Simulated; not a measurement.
A run on a 4-atom cell of CdTe (P6_3mc) from a materials database left the output below. The geometry is the r2SCAN minimum.

Structure:
```xyz
4
Lattice="4.6341 0.0000 0.0000 -2.3170 4.0132 0.0000 0.0000 0.0000 7.5963" Properties=species:S:1:pos:R:3 pbc="T T T"
Cd    0.0000    2.6755    0.0020
Cd    2.3170    1.3377    3.8002
Te    0.0000    2.6755    2.8466
Te    2.3170    1.3377    6.6447
```

The log, with set-up remarks and timings taken out:
```
scf.n_extra_bands = 5 over 36 filled bands (N_el = 72.0): the run solves 41 bands
Functional definition: PBE
  parameter kappa = 0.804
  parameter beta = 0.06672455060314922
  exchange = pbe_x(kappa = kappa, mu = beta*pi^2/3)
  correlation = pbe_c(beta = beta)
Crystal: 4 atoms, lattice volume = 141.274 Å³
Basis set: ecut = 420 eV, 2779 PW (Γ)
Symmetry: 12 space group operations
Space group: P63mc (ITA 186)
k-points: 21 of 144 (time reversal used)
preconditioner: auto → Resta (q_TF=auto, 2.438 Å⁻¹)  ε∞=4.3  [insulator: Δε(μ)=0.673 eV  σ=0.020 eV  ℏωp=18.7 eV]
SCF 1 converged in 7 iterations: F = -30470.646873 eV  dr2 = 5.12e-8
SCF converged after 7 iterations
Free energy (F): -30470.646873 eV
Fermi energy:    7.318888 eV
--- Forces (eV/Å), atoms counted from 1 ---
  atom   1  Cd      0.00000      0.00000      0.00095
  atom   2  Cd      0.00000      0.00000      0.00095
  atom   3  Te      0.00000      0.00000    -0.00095
  atom   4  Te      0.00000      0.00000    -0.00095
--- Stress (GPa, compression-positive) ---
        0.990289       0.000000       0.000000
        0.000000       0.990289       0.000000
        0.000000       0.000000       1.003895
  P = ⅓ Tr σ = 0.9948 GPa (9.948 kbar)
--- Band table (eV; the first three rows and the last of 21) ---
  k-point 0: bands = […, 2.7322, 6.2207, 6.2207, 6.8983, 6.9636, 6.9636, 7.6598, 8.5836, 11.5329, 11.5329, …]
  k-point 1: bands = […, 3.1929, 5.7160, 6.3180, 6.3180, 6.8411, 6.8411, 8.6216, 8.7028, 11.5291, 11.6452, …]
  k-point 2: bands = […, 4.3093, 4.3093, 6.5671, 6.5671, 6.5671, 6.5671, 8.9435, 8.9435, 11.9734, 11.9734, …]
  k-point 20: bands = […, 2.8643, 2.8643, 4.6407, 4.6407, 5.8715, 5.8715, 9.8403, 9.8403, 12.0275, 12.0275, …]
```

Question: Reconstruct the input, leaving the band path aside.

Answer:
```yaml
crystal:
  # lattice and atoms as above
kpoints:
  mp_grid: { grid: [6, 6, 4] }
hamiltonian:
  xc: pbe
scf:
  occupations: { method: fermi_dirac, width: 0.02 }
  n_extra_bands: 5
output:
  forces: true
  stress: true
  eigenvalues: true
```
A single point prints forces and stress when the output block asks for them. Not every key shows in the log; this is the file that was used.

Command: `dft run input.yaml --threads 2 --pin off --max-ram 2211MiB --backend cpu --events-out ev --progress --plain --runs-dir out`. Wall time 33 s on 2 threads of Arm Neoverse N1, with other jobs on the host, load about 0.8 per core; peak host memory 0.56 GiB.

No spin polarisation and no zero-point or thermal motion.

Spin-orbit coupling is left out, which matters wherever the heavy atoms make up the band edges.
